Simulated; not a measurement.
## K₂Au₃ from LDA upwards

The starting cell is an entry of the Crystallography Open Database (1989):

```
K Au
1.0
    -2.43750    2.77270    5.00200
     2.43750   -2.77270    5.00200
     2.43750    2.77270   -5.00200
K Au
2 3
Direct
  0.69700 0.19700 0.50000
  0.30300 0.80300 0.50000
  0.00000 0.00000 0.00000
  0.25360 0.50000 0.75360
  0.74640 0.50000 0.24640
```

Atoms and cell were relaxed at zero pressure with plane-wave PAW DFT (one set of PAW datasets, made under PBE, for all functionals; 420 eV; 6×6×6 Γ-centred mesh, fermi-dirac occupations of width 0.100 eV; no spin polarisation, no spin-orbit coupling, no dispersion correction), keeping the symmetry (Immm, No. 71).

Q: Which functional gives the smallest cell, and how wide is the spread?

A: The relaxed conventional cells:

```
functional  a (Å)  b (Å)   c (Å)  volume (Å³/atom)  formation energy (eV/atom)
       LDA  4.747  5.402   9.741             24.98                      -0.284
    PBEsol  4.816  5.468  10.013             26.37                      -0.254
       PBE  4.936  5.587  10.236             28.23                      -0.347
 the entry  4.875  5.545  10.004             27.04                           –
```

LDA gives the smallest volume and PBE the largest, 13.0 % more, the usual order, since LDA overbinds and PBE's gradient terms loosen the lattice. Against the entry's volume: LDA -7.6 %, PBEsol -2.5 %, PBE +4.4 %; PBEsol comes nearest. The formation energies span 0.09 eV an atom, lowest under PBE.

Caveats: each relaxation keeps the start's symmetry, so a distorted cell may lie lower; computed cells are at 0 K with fixed nuclei, while the entry holds thermal expansion, often some tenths of a per cent in volume and more in soft crystals; no spin-orbit coupling, which moves formation energies of heavy elements; formation energies are at zero smearing against the elements' usual phases under the same functional, gases as free molecules, uncorrected.

Run times: 4 timed runs behind this (inputs of 5 atoms) took 22 to 37 s of wall time each, on 2 threads of Intel Xeon Platinum 8488C (Sapphire Rapids). Launch command: `dft run input.yaml --threads 2 --pin off --max-ram 5632MiB --backend cpu --events-out ev --progress --plain --runs-dir out`. The hosts were shared, and the program was a development build.
